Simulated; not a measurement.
**Ta2O5: the cell at several levels of theory**

Cell and atoms of Ta2O5 built on the database structure prototype are relaxed in turn with PBE, r2SCAN and PBEsol.

Program: an electronic-structure code. PAW datasets, plane waves, zero pressure. Calculated at 0 K for a non-magnetic cell.

## (1) Starting point

The symmetry is Pbam (No. 55, orthorhombic); conventional cell a = 5.998 Å, b = 10.407 Å, c = 3.682 Å, 16.42 Å³ an atom. Ta has 5 O at 1.83–2.08 Å; O has 2 Ta at 1.94 Å; O has 2 Ta at 1.83–2.08 Å; O has 2 Ta at 1.92 Å.

Structure file:

```cif
data_structure
_symmetry_space_group_name_H-M 'Pbam'
_symmetry_Int_Tables_number 55
_cell_length_a 5.9983
_cell_length_b 10.4070
_cell_length_c 3.6819
_cell_angle_alpha 90.000
_cell_angle_beta 90.000
_cell_angle_gamma 90.000
_cell_volume 229.84
loop_
_atom_site_label
_atom_site_type_symbol
_atom_site_symmetry_multiplicity
_atom_site_Wyckoff_symbol
_atom_site_fract_x
_atom_site_fract_y
_atom_site_fract_z
_atom_site_occupancy
Ta1 Ta 4 h 0.21269 0.86166 0.50000 1
O1 O 4 g 0.28652 0.90158 0.00000 1
O2 O 4 h 0.52714 0.77834 0.50000 1
O3 O 2 b 0.00000 0.00000 0.50000 1
```

## (2) Relaxation with PBE

Input file input.yaml:

```yaml
crystal:
  lattice:
    - [5.998265, 0.0, 0.0]
    - [0.0, 10.407003, 0.0]
    - [0.0, 0.0, 3.681883]
  atoms:
    - { symbol: Ta, position: [0.21269, 0.861661, 0.5] }
    - { symbol: Ta, position: [0.78731, 0.138339, 0.5] }
    - { symbol: Ta, position: [0.71269, 0.638339, 0.5] }
    - { symbol: Ta, position: [0.28731, 0.361661, 0.5] }
    - { symbol: O, position: [0.286519, 0.901577, 0.0] }
    - { symbol: O, position: [0.713481, 0.098423, 0.0] }
    - { symbol: O, position: [0.786519, 0.598423, 0.0] }
    - { symbol: O, position: [0.213481, 0.401577, 0.0] }
    - { symbol: O, position: [0.527143, 0.77834, 0.5] }
    - { symbol: O, position: [0.472857, 0.22166, 0.5] }
    - { symbol: O, position: [0.027143, 0.72166, 0.5] }
    - { symbol: O, position: [0.972857, 0.27834, 0.5] }
    - { symbol: O, position: [0.0, 0.0, 0.5] }
    - { symbol: O, position: [0.5, 0.5, 0.5] }
kpoints:
  mp_grid: { grid: [4, 2, 6] }
hamiltonian:
  xc: pbe
scf:
  occupations: { method: fermi_dirac, width: 0.02 }
relax:
  f_tol: 0.005
  cell: {}
```

Further steps of the session: r2SCAN: cell and atoms; Relaxation with PBEsol.

What does the calculation give? Wanted: for each run, a; b; c; volume; space group; SCF geometries.

As calculated:

```
 level  a (Å)   b (Å)  c (Å)  volume (Å³/atom)  space group  SCF geometries
   PBE  5.791  12.034  3.615            17.994         Pbam              27
r2SCAN  5.597  12.129  3.563            17.276         Pbam              13
PBEsol  5.709  11.987  3.571            17.454         Pbam              12
```

**Reading.** The first relaxation changed the volume by +9.6 % from the start. The volume runs from r2SCAN (least) to PBE (most), a spread of 4.2 %, or 1.4 % in length if all axes shared it alike.

Wall time of the runs with 14 atoms in the input: PBEsol relaxation, 35 s; r2SCAN relaxation, 70 s; PBE relaxation, 2 min. They ran on one NVIDIA H100 GPU, with 2 threads of AMD EPYC 7R13 (Zen 3). This isn't a like-for-like benchmark. The hosts were shared with other jobs. The program was a development build.
